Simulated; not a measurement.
All numbers below come from DFT PBE, scalar-relativistic, plane waves, PAW. All cells share a 420 eV cutoff and Γ-centred k meshes spaced at most about 0.3 Å⁻¹ (about 0.25 or finer for metals, 2π included). No spin polarisation.

These are static total energies at zero pressure.

Two forms of CuAu were relaxed alike.

A.

```xyz
2
Lattice="3.1061 0.0000 0.0000 0.0000 3.1061 0.0000 0.0000 0.0000 3.1061" Properties=species:S:1:pos:R:3 pbc="T T T"
Cu    1.5530    1.5530    1.5530
Au    0.0000    0.0000    0.0000
```

B.

```xyz
2
Lattice="2.8920 0.0000 0.0000 0.0000 2.8920 0.0000 0.0000 0.0000 3.5876" Properties=species:S:1:pos:R:3 pbc="T T T"
Cu    1.4460    1.4460    1.7938
Au    0.0000    0.0000    0.0000
```

Question: Which form is favoured at zero pressure, and by what margin per atom?

Answer: B is lower, by 10 meV/atom. A has the caesium chloride type, space group Pm-3m (No. 221), 15.0 Å³/atom and no gap on its mesh; B has the CuAu (L1_0) type, space group P4/mmm (No. 123), 15.0 Å³/atom and no gap. Counting all near atoms (those within 1.25 times the shortest distance at each site; a plus sign parts nearer from farther groups), A has Cu 8+6, Au 8+6 and B has Cu 12, Au 12. In A, Cu is surrounded by 8 Au at 2.69 Å and 6 Cu at 3.11 Å; around Au lie 8 Cu at 2.69 Å and 6 Au at 3.11 Å. In B, Cu has 8 Au at 2.72 Å and 4 Cu at 2.89 Å; Au has 8 Cu at 2.72 Å and 4 Au at 2.89 Å. Origin: A, reached from a cell as deposited in COD; B, reached from a cell as deposited in COD, among other starts. Shaken at random and relaxed again, B came back. Checks on B: no imaginary mode at Γ (other wave vectors untested).

For metals, differences of a few meV/atom aren't resolved. Spin–orbit coupling, which can matter for Au, is left out.
